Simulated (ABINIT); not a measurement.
# Li2S (Fm-3m) in ABINIT: settings compared

The runs below take Li2S through single point, with PBE, PBEsol.

Everything below comes from runs of ABINIT 10.8.3 (patched build). Logs are shortened: lines on timing, memory, paths and dates and some standing lists are left out, and cuts for length are marked. The log counts tension as positive stress, the text compression.

**1. The crystal as given**

The structure is cubic, space group Fm-3m (No. 225). Conventional cell: a = 5.689 Å, b = 5.689 Å, c = 5.689 Å, α = 90.00°, β = 90.00°, γ = 90.00°. Around S (site symmetry m-3m) lie 8 Li at 2.46 Å. Li (site symmetry -43m) is surrounded by 4 S at 2.46 Å.

**2. Single point, PBE**

File run.abi:

```
# Pseudopotentials
pp_dirpath "./"
pseudos "S.GGA_PBE-JTH.xml, Li.GGA_PBE-JTH.xml"

# Structure
acell 3*1.0
rprim
     0.0000000000     5.3753259615     5.3753259615
     5.3753259615     0.0000000000     5.3753259615
     5.3753259615     5.3753259615     0.0000000000
ntypat 2
znucl 16 3
natom 3
typat 1 2 2
xcart
     0.0000000000     0.0000000000     0.0000000000
     4.2667500000     4.2667500000     4.2667500000
     1.4222500000     1.4222500000     1.4222500000 Angstrom

# Plane-wave basis
ecut 20.0
pawecutdg 40.0

# k points
kptopt 1
ngkpt 3 3 3
nshiftk 1
shiftk 0.0 0.0 0.0

# Exchange and correlation
ixc 11

# Bands and occupations
nband 10
occopt 3
tsmear 0.05 eV

# SCF cycle
nstep 100
tolvrs 1.0e-9

# Output
iomode 3
prtwf 0
prtden 0
prteig 0
prtebands 0
```

Potentials or basis: JTH PAW PBE v2.0.

The run is started by

```
abinit run.abi > log 2>&1
```

run.abo:

```text
.Version 10.8.3 of ABINIT
 Symmetries : space group Fm -3 m (#225); Bravais cF (face-center cubic)
================================================================================
 Values of the parameters that define the memory need of the present run
     intxc =       0    ionmov =       0      iscf =      17    lmnmax =       9
     lnmax =       5     mgfft =      32  mpssoang =       2    mqgrid =    3001
     natom =       3  nloc_mem =       2    nspden =       1   nspinor =       1
    nsppol =       1      nsym =      48    n1xccc =       1    ntypat =       2
    occopt =       3   xclevel =       2
       mpw =        1331          nfft =       32768          nkpt =           4
 PAW method is used; the additional fine FFT grid is defined by:
   mgfftf=        45    nfftf =     91125
================================================================================
================================================================================

--------------------------------------------------------------------------------
------------- Echo of variables that govern the present computation ------------
--------------------------------------------------------------------------------
 -outvars: echo values of preprocessed input variables --------
            acell      1.0000000000E+00  1.0000000000E+00  1.0000000000E+00 Bohr
              amu      3.20660000E+01  6.94100000E+00
             ecut      2.00000000E+01 Hartree
              ixc          11
         kptrlatt        3    0    0      0    3    0      0    0    3
          kptrlen      2.28055766E+01
            natom           3
            nband          10
            ngfft          32      32      32
          ngfftdg          45      45      45
             nkpt           4
            nstep         100
             nsym          48
           ntypat           2
           occopt           3
        pawecutdg      4.00000000E+01 Hartree
         pawxcdev           0
           prtden           0
        prtebands           0
           prteig           0
            prtwf           0
            rprim      0.0000000000E+00  5.3753259615E+00  5.3753259615E+00
                       5.3753259615E+00  0.0000000000E+00  5.3753259615E+00
                       5.3753259615E+00  5.3753259615E+00  0.0000000000E+00
          spgroup         225
           tolvrs      1.00000000E-09
           tsmear      1.83746611E-03 Hartree
            typat      1  2  2
           useylm           1
           xangst      0.0000000000E+00  0.0000000000E+00  0.0000000000E+00
                       4.2667499971E+00  4.2667499971E+00  4.2667499971E+00
                       1.4222499990E+00  1.4222499990E+00  1.4222499990E+00
            xcart      0.0000000000E+00  0.0000000000E+00  0.0000000000E+00
                       8.0629889422E+00  8.0629889422E+00  8.0629889422E+00
                       2.6876629808E+00  2.6876629808E+00  2.6876629808E+00
             xred      0.0000000000E+00  0.0000000000E+00  0.0000000000E+00
                       7.5000000000E-01  7.5000000000E-01  7.5000000000E-01
                       2.5000000000E-01  2.5000000000E-01  2.5000000000E-01
            znucl       16.00000    3.00000

================================================================================

 chkinp: Checking input parameters for consistency.

================================================================================
== DATASET  1 ==================================================================

--- !DatasetInfo
iteration_state: {dtset: 1, }
dimensions: {natom: 3, nkpt: 4, mband: 10, nsppol: 1, nspinor: 1, nspden: 1, mpw: 1331, }
cutoff_energies: {ecut:  20.0, pawecutdg:  40.0, }
electrons: {nelect:   1.20000000E+01, charge:   0.00000000E+00, occopt:   3.00000000E+00, tsmear:   1.83746611E-03, }
meta: {optdriver: 0, ionmov: 0, optcell: 0, iscf: 17, paral_kgb: 0, }
...

 Exchange-correlation functional for the present dataset will be:
  GGA: Perdew-Burke-Ernzerhof functional - ixc=11
  J.P.Perdew, K.Burke, M.Ernzerhof, PRL 77, 3865 (1996)

 Real(R)+Recip(G) space primitive vectors, cartesian coordinates (Bohr,Bohr^-1):
 R(1)=  0.0000000  5.3753260  5.3753260  G(1)= -0.0930176  0.0930176  0.0930176
 R(2)=  5.3753260  0.0000000  5.3753260  G(2)=  0.0930176 -0.0930176  0.0930176
 R(3)=  5.3753260  5.3753260  0.0000000  G(3)=  0.0930176  0.0930176 -0.0930176
 Unit cell volume ucvol=  3.1063073E+02 bohr^3
 Angles (23,13,12)=  6.00000000E+01  6.00000000E+01  6.00000000E+01 degrees

 Coarse grid specifications (used for wave-functions):

 getcut: wavevector=  0.0000  0.0000  0.0000  ngfft=  32  32  32
         ecut(hartree)=     20.000   => boxcut(ratio)=   2.09098

 Fine grid specifications (used for densities):

 getcut: wavevector=  0.0000  0.0000  0.0000  ngfft=  45  45  45
         ecut(hartree)=     40.000   => boxcut(ratio)=   2.03300

--- Pseudopotential description ------------------------------------------------
- pspini: atom type   1  psp file is ./S.GGA_PBE-JTH.xml
 Pseudopotential format is: paw10
 basis_size (lnmax)=  4 (lmn_size=  8), orbitals=   0   0   1   1
 Spheres core radius: rc_sph= 1.90380259
 Shapefunction is SIN type: shapef(r)=[sin(pi*r/rshp)/(pi*r/rshp)]**2
 Radius for shape functions =  1.40128485
 Compensation charge density is not taken into account in XC energy/potential

- pspini: atom type   2  psp file is ./Li.GGA_PBE-JTH.xml
 Pseudopotential format is: paw10
 basis_size (lnmax)=  5 (lmn_size=  9), orbitals=   0   0   0   1   1
 Spheres core radius: rc_sph= 1.60264751
 Shapefunction is BESSEL type: shapef(r,l)=aa(1,l)*jl(q(1,l)*r)+aa(2,l)*jl(q(2,l)*r)
 Radius for shape functions =  1.30023672
 Compensation charge density is not taken into account in XC energy/potential

   1.76172867E+02                                ecore*ucvol(ha*bohr**3)
--------------------------------------------------------------------------------

================================================================================

--- !BeginCycle
iteration_state: {dtset: 1, }
solver: {iscf: 17, nstep: 100, nline: 4, wfoptalg: 10, }
tolerances: {tolvrs: 1.00E-09, }
...

     iter   Etot(hartree)      deltaE(h)  residm     nres2
 ETOT  1  -25.454509210987    -2.545E+01 3.898E-01 2.761E+00
 ETOT  2  -25.513676588059    -5.917E-02 6.311E-02 4.348E-01
 ETOT  3  -25.512597810232     1.079E-03 3.630E-04 1.352E-01
 ETOT  4  -25.512900385125    -3.026E-04 5.662E-05 1.083E-02
 ETOT  5  -25.513012962933    -1.126E-04 1.253E-05 1.242E-03
 ETOT  6  -25.513039320360    -2.636E-05 2.390E-05 2.951E-05
 ETOT  7  -25.513039765192    -4.448E-07 4.823E-06 8.438E-06
 ETOT  8  -25.513039774656    -9.463E-09 6.617E-05 5.002E-08
 ETOT  9  -25.513039775324    -6.681E-10 3.283E-06 2.094E-08
 ETOT 10  -25.513039775272     5.211E-11 3.444E-05 6.456E-10

 At SCF step   10       nres2   =  6.46E-10 < tolvrs=  1.00E-09 =>converged.

 Cartesian components of stress tensor (hartree/bohr^3)
  sigma(1 1)= -1.13856839E-05  sigma(3 2)=  0.00000000E+00
  sigma(2 2)= -1.13856839E-05  sigma(3 1)=  0.00000000E+00
  sigma(3 3)= -1.13856839E-05  sigma(2 1)=  0.00000000E+00

--- !ResultsGS
iteration_state: {dtset: 1, }
comment   : Summary of ground state results
lattice_vectors:
- [  0.0000000,   5.3753260,   5.3753260, ]
- [  5.3753260,   0.0000000,   5.3753260, ]
- [  5.3753260,   5.3753260,   0.0000000, ]
lattice_lengths: [   7.60186,    7.60186,    7.60186, ]
lattice_angles: [ 60.000,  60.000,  60.000, ] # degrees, (23, 13, 12)
lattice_volume:   3.1063073E+02
convergence: {deltae:  5.211E-11, res2:  6.456E-10, residm:  3.444E-05, diffor: null, }
etotal    :  -2.55130398E+01
entropy   :   0.00000000E+00
fermie    :   1.26074083E-01
cartesian_stress_tensor: # hartree/bohr^3
- [ -1.13856839E-05,   0.00000000E+00,   0.00000000E+00, ]
- [  0.00000000E+00,  -1.13856839E-05,   0.00000000E+00, ]
- [  0.00000000E+00,   0.00000000E+00,  -1.13856839E-05, ]
pressure_GPa:   3.3498E-01
xred      :
- [  0.0000E+00,   0.0000E+00,   0.0000E+00,  S]
- [  7.5000E-01,   7.5000E-01,   7.5000E-01, Li]
- [  2.5000E-01,   2.5000E-01,   2.5000E-01, Li]
cartesian_forces: # hartree/bohr
- [  8.88484797E-30,  -2.65811660E-29,   5.56602400E-29, ]
- [  3.23229913E-29,   3.06964465E-30,  -1.11351054E-29, ]
- [ -4.12078393E-29,   2.35115213E-29,  -4.45251346E-29, ]
force_length_stats: {min:   3.43247587E-29, max:   6.50643163E-29, mean:   5.39024335E-29, }
...

 Integrated electronic density in atomic spheres:
 ------------------------------------------------
 Atom  Sphere_radius  Integrated_density
    1        1.90380          3.64741810
    2        1.60265          2.07647471
    3        1.60265          2.07647471

================================================================================

 ----iterations are completed or convergence reached----

 Mean square residual over all n,k,spin=   86.473E-08; max=  34.435E-06
 reduced coordinates (array xred) for    3 atoms
       0.000000000000      0.000000000000      0.000000000000
       0.750000000000      0.750000000000      0.750000000000
       0.250000000000      0.250000000000      0.250000000000
 rms dE/dt=  3.1634E-28; max dE/dt=  8.0779E-28; dE/dt below (all hartree)
    1       0.000000000000      0.000000000000      0.000000000000
    2       0.000000000000      0.000000000000     -0.000000000000
    3       0.000000000000      0.000000000000      0.000000000000

 cartesian coordinates (angstrom) at end:
    1      0.00000000000000     0.00000000000000     0.00000000000000
    2      4.26674999710697     4.26674999710697     4.26674999710697
    3      1.42224999903566     1.42224999903566     1.42224999903566

 cartesian forces (hartree/bohr) at end:
    1      0.00000000000000    -0.00000000000000     0.00000000000000
    2      0.00000000000000     0.00000000000000    -0.00000000000000
    3     -0.00000000000000     0.00000000000000    -0.00000000000000
 frms,max,avg= 3.2137060E-29 5.5660240E-29   0.000E+00  0.000E+00  0.000E+00 h/b

 cartesian forces (eV/Angstrom) at end:
    1      0.00000000000000    -0.00000000000000     0.00000000000000
    2      0.00000000000000     0.00000000000000    -0.00000000000000
    3     -0.00000000000000     0.00000000000000    -0.00000000000000
 frms,max,avg= 1.6525541E-27 2.8621646E-27   0.000E+00  0.000E+00  0.000E+00 e/A
 length scales=  1.000000000000  1.000000000000  1.000000000000 bohr
              =  0.529177210544  0.529177210544  0.529177210544 angstroms
 Fermi (or HOMO) energy (hartree) =   0.12607   Average Vxc (hartree)=  -0.30988
 Eigenvalues (hartree) for nkpt=   4  k points:
 kpt#   1, nband= 10, wtk=  0.03704, kpt=  0.0000  0.0000  0.0000 (reduced coord)
  -1.58093   -1.57930   -0.36283    0.04276    0.04276    0.04276    0.19937    0.27020
   0.27020    0.27020
      occupation numbers for kpt#   1
   2.00000    2.00000    2.00000    2.00000    2.00000    2.00000    0.00000    0.00000
   0.00000    0.00000
 prteigrs : prtvol=0 or 1, do not print more k-points.

--- !EnergyTerms
iteration_state     : {dtset: 1, }
comment             : Components of total free energy in Hartree
kinetic             :  7.62911122029709E+00
hartree             :  4.20063477220472E+00
xc                  : -5.01184948009625E+00
Ewald energy        : -1.51124385804104E+01
psp_core            :  5.67145658084383E-01
local_psp           : -1.16371154156138E+01
PAW spherical_terms : -6.14853565540781E+00
internal            : -2.55130474809421E+01
'-kT*entropy'       :  9.39953108989035E-16
total_energy        : -2.55130474809421E+01
total_energy_eV     : -6.94245389315967E+02
...

--- !EnergyTermsDC
iteration_state     : {dtset: 1, }
comment             : '"Double-counting" decomposition of free energy'
band_energy         : -7.06024637744966E+00
Ewald energy        : -1.51124385804104E+01
psp_core            :  5.67145658084383E-01
xc_dc               : -3.72287964347079E+00
PAW spherical_terms : -1.84620832025099E-01
internal            : -2.55130397752716E+01
'-kT*entropy'       :  9.39953108989035E-16
total_energy_dc     : -2.55130397752716E+01
total_energy_dc_eV  : -6.94245179633991E+02
...

--- !EnergyTermsWithPAWCore
iteration_state     : {dtset: 1, }
comment             : 'Components of total free energy, including PAW core contributions'
Total energy        : -4.14385702134402E+02
Total energy DC     : -4.14385694428731E+02
Total energy (eV)   : -1.12760093955912E+04
Total energy DC (eV): -1.12760091859093E+04
...

 Cartesian components of stress tensor (hartree/bohr^3)
  sigma(1 1)= -1.13856839E-05  sigma(3 2)=  0.00000000E+00
  sigma(2 2)= -1.13856839E-05  sigma(3 1)=  0.00000000E+00
  sigma(3 3)= -1.13856839E-05  sigma(2 1)=  0.00000000E+00

-Cartesian components of stress tensor (GPa)         [Pressure=  3.3498E-01 GPa]
- sigma(1 1)= -3.34978384E-01  sigma(3 2)=  0.00000000E+00
- sigma(2 2)= -3.34978384E-01  sigma(3 1)=  0.00000000E+00
- sigma(3 3)= -3.34978384E-01  sigma(2 1)=  0.00000000E+00

== END DATASET(S) ==============================================================
================================================================================

 -outvars: echo values of variables after computation  --------
            acell      1.0000000000E+00  1.0000000000E+00  1.0000000000E+00 Bohr
           etotal     -2.5513039775E+01
            fcart      8.8848479724E-30 -2.6581165957E-29  5.5660239965E-29
                       3.2322991316E-29  3.0696446539E-30 -1.1135105408E-29
                      -4.1207839289E-29  2.3511521304E-29 -4.4525134557E-29
            rprim      0.0000000000E+00  5.3753259615E+00  5.3753259615E+00
                       5.3753259615E+00  0.0000000000E+00  5.3753259615E+00
                       5.3753259615E+00  5.3753259615E+00  0.0000000000E+00
           strten     -1.1385683850E-05 -1.1385683850E-05 -1.1385683850E-05
                       0.0000000000E+00  0.0000000000E+00  0.0000000000E+00
           xangst      0.0000000000E+00  0.0000000000E+00  0.0000000000E+00
                       4.2667499971E+00  4.2667499971E+00  4.2667499971E+00
                       1.4222499990E+00  1.4222499990E+00  1.4222499990E+00
             xred      0.0000000000E+00  0.0000000000E+00  0.0000000000E+00
                       7.5000000000E-01  7.5000000000E-01  7.5000000000E-01
                       2.5000000000E-01  2.5000000000E-01  2.5000000000E-01
 Calculation completed.
```

Run time: 5.1 s. Hardware: 1 thread of Arm Neoverse V1, shared host; peak memory 0.11 GiB.

Results:

```yaml
Free_energy: -694.2452 eV
Pressure: 0.3 GPa
Band_gap_on_the_k_mesh: 4.11 eV, indirect (least direct gap 4.26 eV)
Valence_electrons_inside_the_program's_atomic_spheres: S 3.65; Li 2.08
```

Caveat: the k mesh is coarse (spacing up to 0.64 Å⁻¹), so the values aren't converged; an odd mesh through Γ misses points on the zone boundary, where band edges often lie. As with any semilocal functional, this PBE gap is likely too small.

**3. Single point, PBEsol**

Changes to run.abi since step 2:

```diff
@@ -5,7 +5,7 @@
 # Structure
-acell 3*1.0
+acell 7.6018588769 7.6018588769 7.6018588769
 rprim
-     0.0000000000     5.3753259615     5.3753259615
-     5.3753259615     0.0000000000     5.3753259615
-     5.3753259615     5.3753259615     0.0000000000
+     0.0000000000     0.7071067812     0.7071067812
+     0.7071067812     0.0000000000     0.7071067812
+     0.7071067812     0.7071067812     0.0000000000
 ntypat 2
@@ -25,3 +25,3 @@
 kptopt 1
-ngkpt 3 3 3
+ngkpt 10 10 10
 nshiftk 1
@@ -30,3 +30,3 @@
 # Exchange and correlation
-ixc 11
+ixc -116133
 
@@ -47 +47,2 @@
 prtebands 0
+enunit 2
```

Potentials or basis: JTH PAW PBE v2.0.

The run is started by

```
abinit run.abi > log 2>&1
```

Run time: 26 s. Hardware: 1 thread of Arm Neoverse V1, shared host; peak memory 0.12 GiB.

Results (log left out):

| Quantity | Value |
| --- | --- |
| Free energy | -690.3866 eV |
| Pressure | -1.1 GPa |
| Band gap on the k mesh | 3.21 eV, indirect (least direct gap 4.11 eV) |
| Valence electrons inside the program's atomic spheres | S 3.62; Li 2.08 |

Levels at points of the mesh, in eV from the valence-band top:
| k point | band 2 | band 3 | band 4 | band 5 | band 6 | band 7 | band 8 | band 9 | band 10 |
| --- | --- | --- | --- | --- | --- | --- | --- | --- | --- |
| (0.00, 0.00, 0.00) | -43.45 | -11.03 | 0.00 | 0.00 | 0.00 | 4.11 | 6.13 | 6.13 | 6.13 |
| (0.50, 0.00, 0.00) | -43.47 | -10.59 | -2.95 | -0.52 | -0.52 | 6.00 | 6.46 | 6.46 | 8.26 |
| (0.50, 0.50, 0.00) | -43.46 | -10.47 | -2.21 | -1.46 | -1.46 | 3.21 | 7.00 | 11.01 | 11.01 |

Caveat: the PAW data sets were made with another functional, which shifts forces and pressure a little.
